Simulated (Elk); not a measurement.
Crystal: MgSe.

```xyz
2
Lattice="0.0000 2.9689 2.9689 2.9689 0.0000 2.9689 2.9689 2.9689 0.0000" Properties=species:S:1:pos:R:3 pbc="T T T"
Se    4.4534    4.4534    4.4534
Mg    0.0000    0.0000    0.0000
```

The cell comes from a database or a generator and needn't be the stable form of this composition.

Base run:

| Property | Result |
| --- | --- |
| Program | Elk 11.2.3 (patched build) |
| Functional | TB-mBJ |
| Potentials or basis | APW+lo |
| rgkmax | 8 |
| k mesh | 8 × 8 × 8 |
| Occupations | fermi-dirac, width 0.05 eV |
| Spin | no spin polarisation |

Its results: band gap on the k mesh 4.11 eV, direct.

Problem. The run is repeated on the same cell with these changes: functional from TB-mBJ to LDA. What comes out?

Solution. Band gap on the k mesh 2.40 eV, direct.

Caveats: this is a model potential without an energy functional, so only levels have meaning (some runs).

Wall-clock times with 2 atoms in the input: LDA band structure, 33 s; TB-mBJ band structure, 2 min. They ran on 2 threads of Arm Neoverse V1. Launch command: `OMP_NUM_THREADS=2 elk`. This isn't a like-for-like benchmark. The hosts were shared, so the times are rough.
